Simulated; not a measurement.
Forms of TePtSe: one energy to predict

The calculation used DFT PBE, scalar-relativistic, plane waves, PAW. Settings: cutoff 420 eV, Γ-centred meshes spaced at most about 0.3 Å⁻¹, and about 0.25 Å⁻¹ or finer for metals (2π included), Gaussian smearing. No spin polarisation.

All energies are static (0 K, no zero-point motion). Rows are sorted by volume; energies count from the lowest form computed. Coordination counts Se or Te atoms around Pt (for each partner element, those within 1.25 times its shortest distance or 1.15 times the sum of covalent radii, where it is the nearest in units of that sum or under 1.3; a plus sign parts groups by distance over the sum of covalent radii). The table shows 6 of 7 forms computed.

| row | form | source | atoms | coordination | V (Å³/atom) | gap on mesh (eV) | ΔE (meV/atom) |
| --- | --- | --- | --- | --- | --- | --- | --- |
| 1 | P4/nmm | invented | 6 | Pt 4 | 23.0 | 0 | 466 |
| 2 | P4/nmm | invented | 6 | Pt 2+4 | 23.3 | 0 | 331 |
| 3 | P-6m2 | invented | 3 | Pt 3+6 | 23.5 | 0 | 778 |
| 4 | P3m1 | Materials Project | 3 | Pt 6 | 23.6 | 0 | 0 |
| 5 | P2/m | invented | 3 | Pt 4 | 25.6 | 0 | ? |
| 6 | F222 | invented | 6 | Pt 6 | 27.0 | 0 | 536 |

The cell of row 5:

```cif
data_structure
_symmetry_space_group_name_H-M 'P2/m'
_symmetry_Int_Tables_number 10
_cell_length_a 5.0770
_cell_length_b 2.9065
_cell_length_c 5.4834
_cell_angle_alpha 90.000
_cell_angle_beta 108.012
_cell_angle_gamma 90.000
_cell_volume 76.95
loop_
_atom_site_label
_atom_site_type_symbol
_atom_site_symmetry_multiplicity
_atom_site_Wyckoff_symbol
_atom_site_fract_x
_atom_site_fract_y
_atom_site_fract_z
_atom_site_occupancy
Te1 Te 1 c 0.00000 0.00000 0.50000 1
Pt1 Pt 1 a 0.00000 0.00000 0.00000 1
Se1 Se 1 d 0.50000 0.00000 0.00000 1
```

Question: How far above the lowest form does the open row lie?

Answer: 0.49 eV/atom, which puts it above row 1 and below row 6. Counting Se or Te atoms around Pt, row 5 has Pt 4 and the lowest form (row 4) has Pt 6. Row 5 holds Te–Te chains (shortest 2.91 Å); in the lowest form (row 4) the shortest Te–Te distance is 3.95 Å.

Materials Project cells can be hypothetical, and an observed structure of this formula, if there is one, may be missing.

For metals, differences of a few meV/atom aren't resolved. Weakly bound directions are ill-defined at this level, which has no dispersion term (P3m1, P4/nmm at 23.0 Å³/atom, P-6m2), and this can change margins and order among such cells. These runs have no spin–orbit coupling, which can matter for Pt and Te. Cells relaxed within their symmetry can be saddle points. Some types were kept out of the candidates beforehand, so the set may lack a known form.
